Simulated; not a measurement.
Crystal: MnPt.

```
CELL_PARAMETERS angstrom
2.83000 0.00000 0.00000
0.00000 2.83000 0.00000
0.00000 0.00000 3.66000
ATOMIC_POSITIONS crystal
Pt 0.50000 0.50000 0.50000
Mn 0.00000 0.00000 0.00000
```

Base run:

```yaml
Program: an electronic-structure code
Functional: PBE
Potentials_or_basis: built-in PAW
Cutoff: "420 eV (not typed: the program's choice for these potentials)"
k_mesh: 8 × 8 × 6
Occupations: fermi-dirac, width 0.05 eV
Spin: collinear spin, ferromagnetic start
Starting_moments: "[0.0, 8.0] μB"
Fixed_moment: 8 μB
```

Its results: pressure 72.4 GPa; site moments Pt +2.01; Mn +4.85 μB.

**Question.** After a change of settings the same cell gave: pressure -14.1 GPa; site moments Pt +0.03; Mn +1.99 μB. Which change was it?
A. fixed moment from 8 μB to 3 μB; moments at the start from [0.0, 8.0] to [0.0, 3.0]
B. fixed moment from 8 μB to 5 μB; moments at the start from [0.0, 8.0] to [0.0, 5.0]
C. fixed moment from 8 μB to 2 μB; moments at the start from [0.0, 8.0] to [0.0, 2.0]
D. fixed moment from 8 μB to 6 μB; moments at the start from [0.0, 8.0] to [0.0, 6.0]

**Answer.** C.

Caveats: the total moment is fixed, so each spin has its own Fermi level; the thresholds are loose for stress; the pressure on the cell as given is tens of GPa (some runs).

Time and hardware: 7 timed runs behind this (PBE single point; inputs of 2 atoms) needed 3 to 5.2 s of wall time each (median 3.3 s), on 2 threads of Arm Neoverse V1. Launch command: `dft run input.yaml --threads 2 --pin off --max-ram 5632MiB --backend cpu --events-out ev --progress --plain --runs-dir out`. The hosts were shared, so the times are rough. The program was a development build.
